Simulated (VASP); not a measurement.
Set up this calculation in VASP 6.6.1, as the native input.

```
Task                   : single point
Functional             : PBE
Potentials or basis    : VASP PAW PBE potentials, release 54 (Ta_pv, Ru_pv)
Cutoff                 : 520 eV
k mesh                 : 8 × 8 × 8
Occupations            : gaussian, width 0.02 eV
Spin                   : no spin polarisation
Further INCAR settings : ALGO = Normal; EDIFF = 1e-06; NBANDS = 20
```

The structure of TaRu lies in POSCAR:

```
TaRu
1.0
    3.1870000000      0.0000000000      0.0000000000
    0.0000000000      3.1870000000      0.0000000000
    0.0000000000      0.0000000000      3.1870000000
Ta Ru
1 1
Direct
    0.5000000000      0.5000000000      0.5000000000
    0.0000000000      0.0000000000      0.0000000000
```

These files were run (other wordings do the same):

INCAR

```
ALGO = Normal ; EDIFF = 1E-6
ENCUT = 520 ; GGA = PE
ISIF = 2 ; ISMEAR = 0
LASPH = T ; LCHARG = T
LELF = T ; LREAL = F
LVHAR = T ; LWAVE = F
NBANDS = 20 ; NELM = 80
PREC = Accurate ; SIGMA = 0.02
```

KPOINTS

```
k-points
0
Gamma
  8 8 8
```

Potentials or basis: VASP PAW PBE potentials, release 54 (Ta_pv, Ru_pv).

Command:

```sh
$ cat potpaw_PBE.54/Ta_pv/POTCAR potpaw_PBE.54/Ru_pv/POTCAR > POTCAR
$ mpirun -np 1 vasp_std > vasp.out
```

It gave:

```
Pressure               : -2.8 GPa
Band gap on the k mesh : none (metal or under the smearing width)
```

Run time: 13 s on 1 thread of Intel(R) Xeon(R) Platinum 8488C (Sapphire Rapids) (shared host), peak memory 0.15 GiB.
